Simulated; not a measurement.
**K₃TaF₈, one structure, two calculations**

Cell: a computed structure from the Materials Project (it need not be an observed phase), atoms as given.

```cif
data_K3TaF8
_symmetry_space_group_name_H-M 'P6_3mc'
_symmetry_Int_Tables_number 186
_cell_length_a 8.2117
_cell_length_b 8.2117
_cell_length_c 6.2195
_cell_angle_alpha 90.000
_cell_angle_beta 90.000
_cell_angle_gamma 120.000
loop_
_atom_site_label
_atom_site_type_symbol
_atom_site_symmetry_multiplicity
_atom_site_Wyckoff_symbol
_atom_site_fract_x
_atom_site_fract_y
_atom_site_fract_z
K K 6 c 0.3086 0.1543 0.7452
Ta Ta 2 b 0.6667 0.3333 0.2396
F9 F 2 a 0.0000 0.0000 0.5040
F11 F 6 c 0.5614 0.1229 0.0318
F17 F 2 b 0.6667 0.3333 0.5564
F19 F 6 c 0.7998 0.5996 0.3181
```

One atom of each set is listed.

First run. All values are calculated (DFT, PBE, plane waves and PAW, scalar-relativistic, 420 eV cutoff, Γ-centred 3×3×4 k-points, Fermi–Dirac smearing 0.02 eV), not measured.

```json
{"site": "K", "V_zz (10²¹ V/m²)": "-1.50", "η": "0.04"}
{"site": "Ta", "V_zz (10²¹ V/m²)": "-11.37", "η": "0.00"}
{"site": "F9", "V_zz (10²¹ V/m²)": "-1.40", "η": "0.00"}
{"site": "F11", "V_zz (10²¹ V/m²)": "7.55", "η": "0.12"}
{"site": "F17", "V_zz (10²¹ V/m²)": "8.63", "η": "0.00"}
{"site": "F19", "V_zz (10²¹ V/m²)": "7.47", "η": "0.58"}
```

Second run. The same atoms and settings, except that the functional is r2SCAN and the cutoff is 500 eV.

Question: Given the first result, estimate the second.

Answer: 

| site | V_zz | η | change of V_zz |
| --- | --- | --- | --- |
| K | -1.57 | 0.08 | -0.07 |
| Ta | -11.33 | 0.00 | +0.04 |
| F9 | -1.41 | 0.00 | -0.01 |
| F11 | 7.78 | 0.14 | +0.23 |
| F17 | 8.94 | 0.00 | +0.31 |
| F19 | 7.67 | 0.58 | +0.20 |

The largest change of V_zz is on F17, from 8.63 to 8.94. In per cent, |V_zz| changes by +5 on K, 0 on Ta, +1 to +4 on F (all sites that start above 0.5).

Without spin–orbit coupling the gradients at and beside Ta can be off by some per cent, at some sites by more. With these PAW files V_zz is typically within 2 to 3 % of all-electron values, but misses above 10 % occur on Ta.

Of two timed runs behind this (inputs of 24 atoms), the shorter took 48 s of wall time and the longer 97 s, on one thread of Arm Neoverse V2. Launch command: `dft run input.yaml --threads 1 --pin off --max-ram 2560MiB --backend cpu --events-out ev --progress --plain --runs-dir out`. The hosts were shared, and the program was a development build.
